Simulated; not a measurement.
# Relaxing Y2In

Level of theory: DFT PBEsol, scalar-relativistic, plane waves, PAW. Run with 420 eV cutoff, 12×12×6 k-mesh, Gaussian smearing of 0.10 eV, no spin polarisation.

What was changed: relaxed at 15 GPa.

Other phases may be more stable at this pressure.

Command:

```bash
dft run input.yaml --threads 1 --pin off --max-ram 2560MiB --backend cpu --events-out ev --progress --plain --runs-dir out
```

Input:

```yaml
crystal:
  lattice:
    - [5.0224820488, 0.0, 0.0]
    - [-2.5112410244, 4.3495970443, 0.0]
    - [0.0, 0.0, 6.2046606226]
  atoms:
    - { symbol: "Y", position: [0.3333333333, 0.6666666667, 0.75] }
    - { symbol: "Y", position: [0.6666666667, 0.3333333333, 0.25] }
    - { symbol: "Y", position: [0.0, 0.0, 0.0] }
    - { symbol: "Y", position: [0.0, 0.0, 0.5] }
    - { symbol: In, position: [0.3333333333, 0.6666666667, 0.25] }
    - { symbol: In, position: [0.6666666667, 0.3333333333, 0.75] }
basis:
  ecutwfc: 420
kpoints:
  mp_grid: { grid: [12, 12, 6] }
hamiltonian:
  xc: pbesol
scf:
  occupations: { method: gaussian, width: 0.1 }
output:
  forces: true
  stress: true
  eigenvalues: true
relax:
  adjacent_minimum: "off"
  f_tol: 0.008
  max_steps: 50
  cell: { stress_tol: 0.08, p_target: 15.0 }
```

F is the free energy. Steps run on the plane waves of an earlier cell, but the last one, and at times one on the way, on a freshly chosen basis, so a repeated geometry can differ a little in energy. The relaxation lowers the enthalpy F + PV at the target pressure, so F itself can rise.

Steps:

```tsv
step	F − F(1) (eV)	largest force component (eV/Å)	V (Å³/atom)	P (GPa)
1	0.0000	0.000	22.591	15.62
2	-0.1770	0.000	22.910	14.00
3	-0.0689	0.000	22.709	14.99
4	-0.0690	0.000	22.709	14.99
```

Relaxed structure:

```cif
data_structure
_symmetry_space_group_name_H-M 'P 1'
_symmetry_Int_Tables_number 1
_cell_length_a 5.0409
_cell_length_b 5.0409
_cell_length_c 6.1915
_cell_angle_alpha 90.000
_cell_angle_beta 90.000
_cell_angle_gamma 120.000
_cell_volume 136.25
loop_
_atom_site_label
_atom_site_type_symbol
_atom_site_fract_x
_atom_site_fract_y
_atom_site_fract_z
_atom_site_occupancy
Y1 Y 0.33333 0.66667 0.75000 1
Y2 Y 0.66667 0.33333 0.25000 1
Y3 Y 0.00000 0.00000 0.00000 1
Y4 Y 0.00000 0.00000 0.50000 1
In1 In 0.33333 0.66667 0.25000 1
In2 In 0.66667 0.33333 0.75000 1
```

Symmetry: P6_3/mmc, No. 194, hexagonal system. The conventional cell has a = 5.041 Å, b = 5.041 Å, c = 6.192 Å, α = 90.00°, β = 90.00°, γ = 120.00°. Y (site symmetry -6m2) has 5 In at 2.91 to 3.10 Å and 6 Y at 3.30 Å as nearest neighbours. Y (site symmetry -3m) is surrounded by 8 Y at 3.10 to 3.30 Å and 6 In at 3.30 Å. In (site symmetry -6m2) is surrounded by 11 Y at 2.91 to 3.30 Å.

The run converged. It took 110 s on 1 thread of Arm Neoverse V1, on a shared host, peak memory 0.59 GiB.